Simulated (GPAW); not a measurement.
Ti3AlC: single point with PBE

Crystal: Ti3AlC.

```
CELL_PARAMETERS angstrom
4.16994 0.00000 0.00000
0.00000 4.16994 0.00000
0.00000 0.00000 4.16994
ATOMIC_POSITIONS crystal
Ti 0.00000 0.50000 0.50000
Ti 0.50000 0.00000 0.50000
Ti 0.50000 0.50000 0.00000
Al 0.00000 0.00000 0.00000
C 0.50000 0.50000 0.50000
```

The cell comes from a database or a generator and needn't be the stable form of this composition.

```json
{"Program": "GPAW 26.7.0", "Task": "single point", "Functional": "PBE", "Potentials or basis": "GPAW PAW data sets (gpaw-data 1.2.1)", "Cutoff": "800 eV", "Basis": "pw", "k mesh": "7 × 7 × 7", "Occupations": "fermi-dirac, width 0.05 eV", "Spin": "no spin polarisation"}
```

The pressure is 1.3 GPa and the band gap on the k mesh is none (metal or under the smearing width).

Levels at points of the mesh, in eV from the Fermi level:
```
           k point  band 19  band 20  band 21  band 22  band 23  band 24  band 25  band 26
(0.00, 0.00, 0.00)    -1.79    -1.50    -1.50    -1.50     1.37     1.37     1.37     2.14
```

Run time: 53 s on 1 thread of Arm Neoverse V2, with other jobs on the host, peak memory 0.25 GiB.
